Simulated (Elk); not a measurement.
## TaN: equation of state with PBE

TaN:

```
Ta N
1.0
     0.00000    2.21132    2.21132
     2.21132    0.00000    2.21132
     2.21132    2.21132    0.00000
Ta N
1 1
Direct
  0.50000 0.50000 0.50000
  0.00000 0.00000 0.00000
```

The cell comes from a database or a generator and needn't be the stable form of this composition.

```
Program             : Elk 11.2.3 (patched build)
Task                : equation of state
Functional          : PBE
Potentials or basis : APW+lo converged
rgkmax              : 10
k mesh              : 10 × 10 × 10
Occupations         : fermi-dirac, width 0.05 eV
Spin                : no spin polarisation
```

| Property | Result |
| --- | --- |
| Equilibrium volume | 10.77 Å³/atom |
| Bulk modulus | 327 GPa |
| Pressure derivative of the bulk modulus | 4.4 |

Energy against volume, from the lowest point:
| volume (Å³/atom) | energy (meV/atom) |
| --- | --- |
| 10.164 | 38.93 |
| 10.381 | 15.51 |
| 10.597 | 2.92 |
| 10.813 | 0.00 |
| 11.030 | 5.79 |
| 11.246 | 19.37 |
| 11.462 | 39.95 |

All runs of the series together: 3.9 min on 4 threads of Arm Neoverse V1, with other jobs on the host.

Spin-orbit coupling is left out, which matters for the levels of Ta.
